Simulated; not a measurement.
# Mo12HI: reference runs

Reference runs on Mo12HI: the cell as given.

All numbers are computed with an electronic-structure code; they aren't measurements. Logs are shortened: lines on timing, memory, paths and dates and some standing lists are left out, and cuts for length are marked.

## Step 1: The cell of the first run

The cell holds a slab with vacuum, 14 atoms: a = 5.442 Å, b = 5.442 Å, c = 22.443 Å, α = 90.00°, β = 90.00°, γ = 109.47°.

## Step 2: Single point, PBE

input.yaml

```yaml
crystal:
  lattice:
    - [5.4421036374, 0.0, 0.0]
    - [-1.8140345458, 5.1308645145, 0.0]
    - [0.0, 0.0, 22.443459013]
  atoms:
    - { symbol: Mo, position: [0.25, 0.25, 0.3564512937] }
    - { symbol: Mo, position: [0.25, 0.75, 0.3564512937] }
    - { symbol: Mo, position: [0.75, 0.25, 0.3564512937] }
    - { symbol: Mo, position: [0.75, 0.75, 0.3564512937] }
    - { symbol: Mo, position: [0.5, 0.5, 0.4554435883] }
    - { symbol: Mo, position: [0.5, 0.0, 0.4554435883] }
    - { symbol: Mo, position: [0.0, 0.5, 0.4554435883] }
    - { symbol: Mo, position: [0.0, 0.0, 0.4554435883] }
    - { symbol: Mo, position: [0.75, 0.75, 0.5544358829] }
    - { symbol: Mo, position: [0.75, 0.25, 0.5544358829] }
    - { symbol: Mo, position: [0.25, 0.75, 0.5544358829] }
    - { symbol: Mo, position: [0.25, 0.25, 0.5544358829] }
    - { symbol: I, position: [0.9166666667, 0.5833333333, 0.6854317333] }
    - { symbol: H, position: [0.6576769774, 0.6992883303, 0.6854317333] }
hamiltonian:
  xc: pbe
  pseudopotentials: { kind: paw }
kpoints:
  mp_grid: { grid: [5, 5, 1] }
scf:
  occupations: { method: fermi_dirac, width: 0.05 }
output:
  forces: true
  eigenvalues: true
efield:
  axis: 3
  dipole_correction: true
  ramp_width: 0.04
```

Potentials or basis: built-in PAW.

Started as:

```bash
> dft run input.yaml --threads 4 --pin off --max-ram 11264MiB --backend cpu --events-out ev --progress --plain --runs-dir out
```

The program printed:

```text
Warning: RAYON_NUM_THREADS=4 ignored (pool sized by the plan → 4); use --threads N
Engine: dft, aarch64-unknown-linux-gnu
Pseudopotentials: kind: paw
Pseudopotential: Mo, paw, valence charge 14, recommended cutoff 420 eV (normal), Mo.paw
Pseudopotential: I, paw, valence charge 17, recommended cutoff 420 eV (normal), I.paw
Pseudopotential: H, paw, valence charge 1, recommended cutoff 420 eV (normal), H.paw
Functional definition: PBE
  parameter kappa = 0.804
  parameter beta = 0.06672455060314922
  exchange = pbe_x(kappa = kappa, mu = beta*pi^2/3)
  correlation = pbe_c(beta = beta)
Crystal: 14 atoms, lattice volume = 626.682 Å³
Basis set: ecut = 420 eV, 12227 PW (Γ), exchange–correlation on 80×80×320 points (8 copies of the dense FFT grid, shifted against one another)
Bands: 112, of which v1, the nominal top of the filled ones, is band 93 counted from 1 (92 counted from 0)
Symmetry: 1 space group operations
Space group: P1 (ITA 1), of the structure as read, at distance tolerance 8.6e-5 Å
k-points: 13 of 25 (time reversal used)
Non-local potential: Mo, projectors of the file, l = 0: 3, l = 1: 2, l = 2: 2, l = 3: 1
Non-local potential: I, projectors of the file, l = 0: 2, l = 1: 2, l = 2: 2, l = 3: 2
Non-local potential: H, projectors of the file, l = 0: 2, l = 1: 1
PAW form: soft (Blöchl's): semilocal exchange-correlation on the pseudo side does not see the compensation charge
PAW one-centre angular grid: Mo, 590 points (default); XC on 64 Gauss nodes
PAW one-centre angular grid: I, 590 points (default); XC on 64 Gauss nodes
PAW one-centre angular grid: H, 110 points (default); XC on 64 Gauss nodes
Initial density: superposition of atomic densities (neutral atoms: chi_scale 0, normalization atom), corrected by the library's trained network
Initial wavefunctions: pseudopotential atomic-orbital guess
Functional: x = pbe(κ = 0.804, μ = 0.2195149727645171), c = pbe(β = 0.06672455060314922)
SCF iter   1: F=—  HF=-66990.973935 eV  |F-HF|=—  |Δ(HF+E_count)|=         —  Δρ=5.45e-3  dr2=5.82e-1  ethr=1.77e-3  p=0.218 e·Å  D=6.28e-2 V/Å  ΔV_dip=-1.41 eV  dr2_dipole=2.24e-2  V_vac-E_F(+/−)=3.44/4.85 eV  ⟨swp⟩=8.4  Hψ=6217  notcnv=0  defer=1
efield: sawtooth ramp at fractional position 0.0009 (placed from the atoms, in the widest stretch of the axis that holds none; the zero of the levels goes with the place), width 0.0400; the density the first Hamiltonian is built on has a dipole p = 0.218 e·Å; the dipole correction subtracts the counter field D = 6.28e-2 V/Å, which shifts the + side's vacuum level by -1.41 eV against the − side's; the planar-averaged density in the ramp window peaks in size at 5.0e-5 e/Å³
preconditioner: auto → LDOS  [metal: Δε(μ)=0.009 eV  Ē_g=4.154 eV  σ=0.050 eV  W_gap=0.04  n_scr=106 (ndim 8)  ℏωp=13.3 eV  f_vac=0.554  D(μ)=13.87/eV (n_scr^D=82)  β→1.0]
SCF iter   2: F=—  HF=-66990.940762 eV  |F-HF|=—  |Δ(HF+E_count)|=   3.32e-2  Δρ=2.84e-3  dr2=1.36e-1  ethr=3.13e-4  p=0.169 e·Å  D=4.88e-2 V/Å  ΔV_dip=-1.10 eV  dr2_dipole=7.00e-3  V_vac-E_F(+/−)=3.66/4.76 eV  ⟨swp⟩=2.9  Hψ=2483  notcnv=0  defer=27
SCF iter   3: F=—  HF=-66990.926029 eV  |F-HF|=—  |Δ(HF+E_count)|=   1.47e-2  Δρ=7.24e-4  dr2=1.09e-2  ethr=7.32e-5  p=0.172 e·Å  D=4.97e-2 V/Å  ΔV_dip=-1.12 eV  dr2_dipole=1.23e-5  V_vac-E_F(+/−)=3.65/4.76 eV  ⟨swp⟩=3.1  Hψ=3247  notcnv=0  defer=27
SCF iter   4: F=—  HF=-66990.924907 eV  |F-HF|=—  |Δ(HF+E_count)|=   1.12e-3  Δρ=2.19e-4  dr2=5.32e-4  ethr=5.87e-6  p=0.166 e·Å  D=4.80e-2 V/Å  ΔV_dip=-1.08 eV  dr2_dipole=7.56e-7  V_vac-E_F(+/−)=3.67/4.75 eV  ⟨swp⟩=2.0  Hψ=2499  notcnv=0  defer=27
SCF iter   5: F=—  HF=-66990.924901 eV  |F-HF|=—  |Δ(HF+E_count)|=   6.78e-6  Δρ=6.84e-5  dr2=6.76e-5  ethr=2.86e-7  p=0.164 e·Å  D=4.74e-2 V/Å  ΔV_dip=-1.06 eV  dr2_dipole=1.44e-6  V_vac-E_F(+/−)=3.68/4.74 eV  ⟨swp⟩=3.1  Hψ=2961  notcnv=0  defer=27
SCF iter   6: F=—  HF=-66990.924465 eV  |F-HF|=—  |Δ(HF+E_count)|=   4.36e-4  Δρ=2.47e-5  dr2=6.69e-6  ethr=3.63e-8  p=0.163 e·Å  D=4.70e-2 V/Å  ΔV_dip=-1.06 eV  dr2_dipole=4.20e-8  V_vac-E_F(+/−)=3.68/4.74 eV  ⟨swp⟩=2.2  Hψ=2049  notcnv=0  defer=27
SCF iter   7: F=—  HF=-66990.924467 eV  |F-HF|=—  |Δ(HF+E_count)|=   1.69e-6  Δρ=8.09e-6  dr2=9.31e-7  ethr=3.60e-9  p=0.163 e·Å  D=4.69e-2 V/Å  ΔV_dip=-1.05 eV  dr2_dipole=2.57e-8  V_vac-E_F(+/−)=3.68/4.74 eV  ⟨swp⟩=2.1  Hψ=2177  notcnv=0  defer=27
SCF iter   8: F=—  HF=-66990.924467 eV  |F-HF|=—  |Δ(HF+E_count)|=   6.37e-7  Δρ=3.53e-6  dr2=2.09e-7  ethr=5.01e-10  p=0.162 e·Å  D=4.69e-2 V/Å  ΔV_dip=-1.05 eV  dr2_dipole=3.86e-10  V_vac-E_F(+/−)=3.68/4.73 eV  ⟨swp⟩=2.4  Hψ=2365  notcnv=0  defer=27
SCF iter   9: F=-66990.924467 eV  HF=-66990.924467 eV  |F-HF|=3.89e-9  |Δ(HF+E_count)|=   9.17e-8  Δρ=1.12e-6  dr2=2.31e-8  ethr=5.38e-11  p=0.162 e·Å  D=4.69e-2 V/Å  ΔV_dip=-1.05 eV  dr2_dipole=1.26e-10  V_vac-E_F(+/−)=3.68/4.73 eV  ⟨swp⟩=13.8  Hψ=6327  notcnv=0
SCF 1 converged in 9 iterations: F = -66990.924467 eV  dr2 = 2.31e-8
SCF converged after 9 iterations
Free energy (F): -66990.924467 eV
Harris-Foulkes:  -66990.924467 eV  (|F-HF|=3.89e-9)
Internal energy: -66990.811083 eV  (E = F + TS)
E sigma→0 (E₀):  -66990.867775 eV
Entropy (-TS):   -0.113385 eV (-8.099 meV/atom)
Fermi energy:    4.236375 eV
Dipole field:    D = 0.046890 V/Å  (p = 0.162392 e·Å, saw-weighted, corrected)
Work function:   Φ+ = 3.6812 eV   Φ− = 4.7336 eV
Levels:          The Fermi level and band energies are counted from a zero that moves with the ramp; work functions are not
--- Per-component energies (eV) ---
  E_band       = -3899.794607
  E_kinetic    = 5470.551290
  E_local      = -188032.152653  (includes V_loc(G=0)·N_el)
  E_nonlocal   = 1631.081537
  E_hartree    = 91017.384576
  E_xc         = -2323.493110
  E_vxc        = -2867.292716  (∫ρ·V_xc dr)
  E_paw        = -43232.464154  (= ΣΔE_a)
  E_vpaw       = -2145.173813  (= ΣTr[D̂ρ^β])
  E_aug_tail   = -0.000522  (compensation charges beyond the density's cutoff)
  E_efield     = 0.003807  (sawtooth field / dipole correction)
  E_vefield    = 8.471676  (∫n·V_field dr)
  E_ewald      = 68478.278146
  E_smearing   = -0.113385  (= −TS)
  E_closure    = 0.000000  (closes the sum)
  Σ components = -66990.924467   (vs F -66990.924467, Δ=0.00e0)
--- Forces (eV/Å), atoms counted from 1 ---
  atom   1  Mo     0.03973642    -0.03982051     0.42733627
  atom   2  Mo    -0.06640459     0.01051856     0.34641889
  atom   3  Mo    -0.01930472     0.05172725     0.36090783
  atom   4  Mo     0.04546119    -0.02147353     0.39334410
  atom   5  Mo    -0.05621118    -0.02707500     0.01024582
  atom   6  Mo     0.04489374    -0.05700717     0.11047440
  atom   7  Mo     0.01132949     0.01697586    -0.05809165
  atom   8  Mo     0.00003481     0.05202039    -0.07275769
  atom   9  Mo    -0.05214352    -0.03087927     0.00727520
  atom  10  Mo     0.17948435     0.15400755    -0.07254152
  atom  11  Mo    -0.02419816    -0.17671920    -0.07786056
  atom  12  Mo    -0.07532825     0.10784291    -0.66392498
  atom  13  I     -0.25339647    -0.02236899    -0.56230836
  atom  14  H      0.22604690    -0.01774848    -0.14850631
  max |Σ_I F_I| component: 1.14e-5 eV/Å
--- Band table (eV; the first three rows and the last of 13) ---
  k-point 0: bands = ["-57.0138", "-56.8459", "-56.8388", "-56.7640", "-56.7451", "-56.7068", "-56.6179", "-56.6124", "-56.5992", "-56.5989", "-56.5143", "-56.4911", "-42.6181", "-42.5694", "-42.5080", "-42.3400", "-42.3356", "-31.6709", "-31.6667", "-31.6626", "-31.4748", "-31.4306", "-31.4283", "-31.2994", "-31.2314", "-31.2249", "-31.2212", "-31.1734", "-31.0947", "-30.9110", "-30.7870", "-30.7857", "-30.7618", "-30.7521", "-30.7494", "-30.7365", "-30.7357", "-30.6886", "-30.6761", "-30.6597", "-30.4537", "-30.4218", "-30.4185", "-30.3949", "-30.3938", "-30.2762", "-30.2263", "-30.2206", "-30.2051", "-30.1755", "-30.1698", "-30.1076", "-30.0897", "-10.1814", "-2.2170", "-2.0995", "-0.9046", "-0.7885", "-0.6828", "-0.5368", "-0.5249", "-0.5004", "-0.3527", "-0.3493", "-0.3138", "0.1464", "0.3325", "0.5527", "0.6782", "0.7797", "1.1240", "1.1419", "1.1480", "1.2418", "1.2515", "1.4877", "1.6791", "1.7184", "1.7443", "2.0646", "2.6640", "2.8773", "2.9746", "3.2563", "3.2807", "3.7008", "3.8873", "4.0197", "4.3460", "4.4633", "4.6728", "4.9470", "5.0112", "5.2904", "5.4923", "5.5228", "5.5281", "5.7410", "5.7729", "5.8518", "5.9071", "6.0034", "6.0171", "6.0320", "6.0421", "6.1002", "6.2299", "6.2742", "6.3452", "6.3929", "6.5077", "6.6094"]
  k-point 1: bands = ["-56.9981", "-56.8596", "-56.8349", "-56.7715", "-56.7326", "-56.6968", "-56.6266", "-56.6101", "-56.6051", "-56.5891", "-56.5234", "-56.5016", "-42.6181", "-42.5694", "-42.5080", "-42.3400", "-42.3356", "-31.6375", "-31.6109", "-31.5791", "-31.4457", "-31.4009", "-31.3726", "-31.2566", "-31.2169", "-31.2082", "-31.1488", "-31.1321", "-31.0994", "-30.9490", "-30.8748", "-30.8410", "-30.7878", "-30.7593", "-30.7467", "-30.7229", "-30.6777", "-30.6642", "-30.6372", "-30.6226", "-30.5003", "-30.4707", "-30.4475", "-30.4303", "-30.4056", "-30.3091", "-30.2915", "-30.2752", "-30.2450", "-30.2172", "-30.1746", "-30.1465", "-30.1313", "-10.1761", "-2.1262", "-1.9033", "-0.6948", "-0.5128", "-0.4397", "-0.3818", "-0.3329", "-0.2517", "-0.1977", "-0.1444", "-0.0778", "0.2537", "0.5340", "0.6073", "0.7284", "1.0227", "1.2277", "1.2825", "1.3380", "1.3536", "1.4025", "1.5385", "1.6229", "1.7453", "1.9315", "2.1257", "2.6119", "2.6535", "2.8396", "2.9038", "3.0200", "3.6661", "3.7030", "3.9150", "3.9917", "4.0947", "4.2436", "4.5910", "4.7943", "4.8685", "5.0866", "5.1869", "5.3311", "5.4857", "5.5109", "5.5264", "5.5857", "5.6432", "5.8403", "5.9331", "5.9880", "6.0144", "6.0510", "6.1123", "6.2412", "6.2812", "6.3758", "6.5758"]
  k-point 2: bands = ["-56.9567", "-56.9029", "-56.8169", "-56.7904", "-56.7004", "-56.6717", "-56.6559", "-56.6373", "-56.5812", "-56.5631", "-56.5467", "-56.5290", "-42.6181", "-42.5694", "-42.5080", "-42.3400", "-42.3356", "-31.5668", "-31.5270", "-31.3730", "-31.3532", "-31.3291", "-31.3111", "-31.2510", "-31.2320", "-31.1947", "-31.0991", "-31.0308", "-31.0162", "-30.9246", "-30.8949", "-30.8844", "-30.8537", "-30.7291", "-30.7078", "-30.7042", "-30.6990", "-30.6563", "-30.6369", "-30.5846", "-30.5775", "-30.5714", "-30.5088", "-30.4811", "-30.4577", "-30.4443", "-30.4286", "-30.3964", "-30.3915", "-30.2057", "-30.1796", "-30.1684", "-30.1637", "-10.1675", "-2.1612", "-1.1509", "-0.5012", "-0.3809", "0.0448", "0.0845", "0.1876", "0.2299", "0.2734", "0.3354", "0.4306", "0.5038", "0.5972", "0.6761", "1.2812", "1.3259", "1.3435", "1.4300", "1.4627", "1.5012", "1.5772", "1.6094", "1.6817", "2.0379", "2.1641", "2.1843", "2.3156", "2.4818", "2.5300", "2.7721", "3.0679", "3.2303", "3.3482", "3.3857", "3.4296", "3.5031", "3.6731", "3.8753", "4.1630", "4.3320", "4.4790", "4.5301", "4.7157", "4.9332", "5.0527", "5.2371", "5.3917", "5.4011", "5.4509", "5.4695", "5.6393", "5.7188", "5.7437", "5.8001", "5.8606", "5.9372", "5.9660", "6.0305"]
  k-point 12: bands = ["-56.9554", "-56.8802", "-56.8173", "-56.8132", "-56.6943", "-56.6616", "-56.6423", "-56.6264", "-56.5894", "-56.5726", "-56.5617", "-56.5391", "-42.6181", "-42.5695", "-42.5080", "-42.3400", "-42.3356", "-31.5320", "-31.4382", "-31.3971", "-31.3841", "-31.3042", "-31.2828", "-31.2176", "-31.1404", "-31.1314", "-31.0336", "-30.9980", "-30.9553", "-30.9374", "-30.9105", "-30.8437", "-30.8186", "-30.7682", "-30.7438", "-30.7312", "-30.7114", "-30.6519", "-30.6211", "-30.5807", "-30.5772", "-30.5648", "-30.5482", "-30.5220", "-30.4976", "-30.4507", "-30.4170", "-30.4072", "-30.3896", "-30.3191", "-30.2676", "-30.2569", "-30.2315", "-10.1549", "-2.3880", "-1.1684", "-0.3632", "-0.1314", "-0.0426", "0.1370", "0.2265", "0.2414", "0.2743", "0.3420", "0.3762", "0.5596", "0.6231", "0.7884", "1.1514", "1.3097", "1.3334", "1.5497", "1.5839", "1.6782", "1.8112", "1.8242", "1.8709", "2.2369", "2.3144", "2.4211", "2.5450", "2.6209", "2.8296", "2.8643", "3.1182", "3.3102", "3.5972", "3.6262", "3.7031", "3.7532", "3.8885", "3.9811", "4.0167", "4.2463", "4.3441", "4.4870", "4.5475", "4.6344", "4.6953", "4.8023", "4.8514", "4.9346", "5.1452", "5.2650", "5.3897", "5.7363", "5.8950", "5.9449", "6.0324", "6.0776", "6.1648", "6.2495"]
```

Run time: 27 s. Hardware: 4 threads of Arm Neoverse V1, shared host; peak memory 1.9 GiB.

What came out:

- Free energy: -66990.9245 eV
- Largest force: 0.677 eV/Å
- Band gap on the k mesh: none (metal or under the smearing width)
- Work function of the upper face: 3.68 eV
- Work function of the lower face: 4.73 eV
- Dipole across the slab: 0.162 e·Å

Forces in eV/Å, atoms in the order of the input:
```
Mo   0.040 -0.040  0.427
Mo  -0.066  0.011  0.346
Mo  -0.019  0.052  0.361
Mo   0.045 -0.021  0.393
Mo  -0.056 -0.027  0.010
Mo   0.045 -0.057  0.110
Mo   0.011  0.017 -0.058
Mo   0.000  0.052 -0.073
Mo  -0.052 -0.031  0.007
Mo   0.179  0.154 -0.073
Mo  -0.024 -0.177 -0.078
Mo  -0.075  0.108 -0.664
I   -0.253 -0.022 -0.562
H    0.226 -0.018 -0.149
```

Levels at points of the mesh, in eV from the Fermi level:
| k point | band 89 | band 90 | band 91 | band 92 | band 93 | band 94 | band 95 | band 96 | band 97 | band 98 |
| --- | --- | --- | --- | --- | --- | --- | --- | --- | --- | --- |
| (0.00, 0.00, 0.00) | 0.11 | 0.23 | 0.44 | 0.71 | 0.77 | 1.05 | 1.26 | 1.29 | 1.29 | 1.50 |
